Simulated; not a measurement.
AsP: the effect of screening

AsP:

```
As P
1.0
     1.84263    1.06384    3.32627
    -1.84263    1.06384    3.32627
     0.00000   -2.12769    3.32627
As P
1 1
Cartesian
  0.0000 0.0000 7.7089
  0.0000 0.0000 2.2700
```

The cell comes from a database or a generator and needn't be the stable form of this composition.

Alike in all runs:

* Program: an electronic-structure code
* Task: single point
* Functional: HSE06 form with a typed share of exact exchange
* Potentials or basis: built-in PAW
* Cutoff: 420 eV (not typed: the program's choice for these potentials)
* k mesh: 5 × 5 × 5
* Occupations: fermi-dirac, width 0.05 eV
* Spin: no spin polarisation
* Screening (1/Å): 0.3
* Share of exact exchange: 0.25

Q: One run gave: gap on the mesh 0.51 eV; pressure -3.5 GPa; largest force 0.53 eV/Å. Which screening did it use?
A. 0.2
B. 0.15
C. 0.3
D. 0.1

A: B.

```tsv
screening	gap on the mesh (eV)	pressure (GPa)	largest force (eV/Å)
0.1	0.60	-3.6	0.54
0.15	0.51	-3.5	0.53
0.2	0.46	-3.4	0.52
0.3	0.40	-3.1	0.48
```

Caveats: odd divisions of the mesh miss points on the zone boundary, where band edges often lie, so the gap on the mesh can be too wide; the PAW data sets come from PBE, with cores solved anew for the run's functional, which leaves a small shift of forces and pressure; the thresholds are loose for stress.

A k mesh can miss the band edges.

Run times: 4 timed runs behind this (inputs of 2 atoms) took 9.2 to 10 s of wall time each, on 2 threads of Intel Xeon 6975P-C (Granite Rapids). Launch command: `dft run input.yaml --threads 2 --pin off --max-ram 5632MiB --backend cpu --events-out ev --progress --plain --runs-dir out`. The hosts were shared with other jobs. The program was a development build.
